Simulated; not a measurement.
BaAs2Pd2 (I4/mmm) under several functionals

**What was measured.**

“Superconductivity at 3.85 K in BaPd2As2 with the ThCr2Si2-type structure”, 2015, arxiv:1512.06340 reports, for a bulk crystal of BaAs2Pd2 at 300 K: lattice constant a 4.489 ± 0.002 Å; lattice constant c 10.322 ± 0.003 Å.

Plane-wave DFT with scalar-relativistic PAW potentials. The same structure was relaxed (cell and atoms, symmetry kept) in separate runs at each level. Whether it is the stable form of this composition wasn't checked. No spin polarisation.

How do the levels LDA, PBE, PBE+D3(BJ) compare?

```tsv
level	cutoff (eV)	k mesh	V (Å³/atom)	a (Å)	c (Å)
LDA	420	12×12×12	20.013	4.404	10.317
PBE+D3(BJ)	420	12×12×12	20.669	4.458	10.398
PBE	420	12×12×12	21.729	4.523	10.623
```

The usual order of volumes, LDA < PBE, holds here (20.013, 21.729 Å³/atom). As a rule LDA overbinds; PBE's gradient term for exchange weakens bonds. Adding D3 to PBE changes the volume by -4.9 %; the term is attractive, so it pulls cells in. In metals the pairwise form ignores screening by the conduction electrons and often pulls in too far.

For PBE: A measured lattice constant a of BaAs2Pd2 is 4.489 Å (300 K; “Superconductivity at 3.85 K in BaPd2As2 with the ThCr2Si2-type structure”, 2015, arxiv:1512.06340); the calculated 4.523 Å misses it by +0.7 %. Against the measured lattice constant c of BaAs2Pd2, 10.322 Å (300 K; “Superconductivity at 3.85 K in BaPd2As2 with the ThCr2Si2-type structure”, 2015, arxiv:1512.06340), the calculated 10.623 Å is off by +2.9 %. The calculations are for 0 K without zero-point motion, and in metals axial ratios are sensitive to mesh and smearing.

Spin-orbit coupling is left out, which matters for the bands of heavy elements.

Cost: 3 runs of about 14 core-minutes in all, on Arm Neoverse V2 (shared hosts).